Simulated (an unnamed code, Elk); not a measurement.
## What DFT gives for ZrO₂ (P4_2/nmc)

The conventional cell has a = 3.596 Å, b = 3.596 Å, c = 5.177 Å, α = 90.00°, β = 90.00°, γ = 90.00°. Zr (atom 1) is surrounded by 8 O at 2.08 to 2.37 Å. O (atom 3) has 4 Zr at 2.08 to 2.37 Å as nearest neighbours.

The unnamed code runs use the cell relaxed by PAW under their functional, Elk runs the cell as listed.

(1) How far does TB-mBJ open the gap? (TB-mBJ, all-electron APW+lo in Elk 11.2.3 with local patches, scalar-relativistic; a = 3.596, c = 5.177 Å; k mesh 6×6×4, Fermi-Dirac smearing of 0.027 eV, RKmax 7.5; semilocal: LDA on 6×6×4)

(2) How stiff is it? (PBEsol, all-electron LAPW in the unnamed code, scalar-relativistic; a = 3.584, c = 5.177 Å; k mesh 6×6×4, strains of ±0.003, fixed occupations, basis error target 0.5 meV/atom)

(3) How does it vibrate? (PBEsol, all-electron LAPW in the unnamed code, scalar-relativistic; a = 3.584, c = 5.177 Å; k mesh 6×6×4, fixed occupations, basis error target 1 meV/atom; q mesh 1×1×1)

(4) How does it screen a field? (PBEsol, PAW on the unnamed code's default frozen-core files (fitted under PBE), scalar-relativistic; a = 3.584, c = 5.177 Å; k mesh 6×6×4, fixed occupations, cutoff 420 eV)

## Answers

(1) Kohn-Sham gaps on a k mesh: semilocal gap = 3.91 eV, TB-mBJ gap = 5.02 eV, c = 1.41.

(2) Elastic moduli (Hill averages, relaxed ions; θ_D from sound speeds over directions): B = 190 GPa, G = 74.6 GPa, C11 = 371 GPa, C33 = 308 GPa, C44 = 31.9 GPa, ν = 0.326, θ_D = 491 K.

(3) Harmonic phonons by finite displacements (no LO-TO term; negative means unstable): highest mode = 640 cm⁻¹, lowest optical at Γ = 115 cm⁻¹.

(4) Dielectric response and Born charges by linear response (direction means): ε∞ = 5.59, largest |Z*| = 5.50 e, ε₀ = 51.8.

Keep in mind: no spin-orbit coupling on heavy atoms (TB-mBJ); this form is stable only when hot or under pressure; cold crystals distort or take another structure; TB-mBJ has no energy functional, levels alone carry meaning (TB-mBJ); zone-boundary modes aren't tested (phonons, field response); frozen-core PAW files fitted under PBE, their cores solved anew for the functional of the run (field response); semilocal gaps are low, so ε∞ comes out large.

Wall-clock times, where recorded: PBEsol phonon run in the unnamed code (2 runs), 63 s to 4.4 min each on 2 threads of Intel Xeon Platinum 8488C (Sapphire Rapids); PBEsol elastic-constant run in the unnamed code (6 atoms), 21 min on 2 threads of Arm Neoverse V1. The times give a sense of scale. The hosts were shared, so the times are rough. The unnamed code was a development build.
